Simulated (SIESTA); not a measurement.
Crystal: SiO2.

```
CELL_PARAMETERS angstrom
4.91497 0.00000 0.00000
-2.45748 4.25649 0.00000
0.00000 0.00000 5.43130
ATOMIC_POSITIONS crystal
Si 0.46891 0.00000 0.33333
Si 0.00000 0.46891 0.66667
Si 0.53109 0.53109 0.00000
O 0.85583 0.58661 0.88178
O 0.73078 0.14417 0.54844
O 0.41339 0.26922 0.21511
O 0.14417 0.73078 0.45156
O 0.58661 0.85583 0.11822
O 0.26922 0.41339 0.78489
```

The cell comes from a database or a generator and needn't be the stable form of this composition.

Base run:

| Quantity | Value |
| --- | --- |
| Program | SIESTA 5.4.2 |
| Functional | vdW-DF2 |
| Potentials or basis | PseudoDojo 0.4 standard (PBE files) |
| Basis | DZP (energy shift 0.003 Ry) |
| Grid cutoff | 800 Ry |
| Energy shift | 0.003 Ry |
| k mesh | 6 × 6 × 5 |
| Occupations | fermi-dirac, width 0.05 eV |
| Spin | no spin polarisation |

Its results: band gap on the k mesh 6.01 eV, indirect (least direct gap 6.31 eV); pressure 11.0 GPa; largest force 0.835 eV/Å.

After a change of settings the same cell gave: band gap on the k mesh 6.21 eV, indirect (least direct gap 6.50 eV); pressure 9.2 GPa; largest force 0.759 eV/Å. Which change was it?
A. functional from vdW-DF2 to vdW-DF-C09
B. functional from vdW-DF2 to optB88-vdW
C. functional from vdW-DF2 to vdW-DF
D. functional from vdW-DF2 to VV10

C.

Caveats: the potentials were made for another functional, which shifts forces and pressure; an odd mesh through Γ misses points on the zone boundary, where band edges often lie; the basis of atomic orbitals isn't converged, which shifts pressures, moduli and gaps.

Runs at the PBE level aren't shown here.

Cost: 6 timed runs behind this (inputs of 9 atoms) needed 2.8 to 3.4 min of wall time each (median 3.1 min), on one thread of Arm Neoverse V1. Among them: VV10 single point, 2.8 min; optB88-vdW single point, 3 min; vdW-DF-C09 single point, 3.1 min; vdW-DF single point, 3.1 min; vdW-DF2 single point, 3.4 min. Launch command of the longest: `siesta SiO2.fdf > SiO2.out 2>&1`. Each time covers all that its run computed. The hosts were shared with other jobs, which can slow a run.
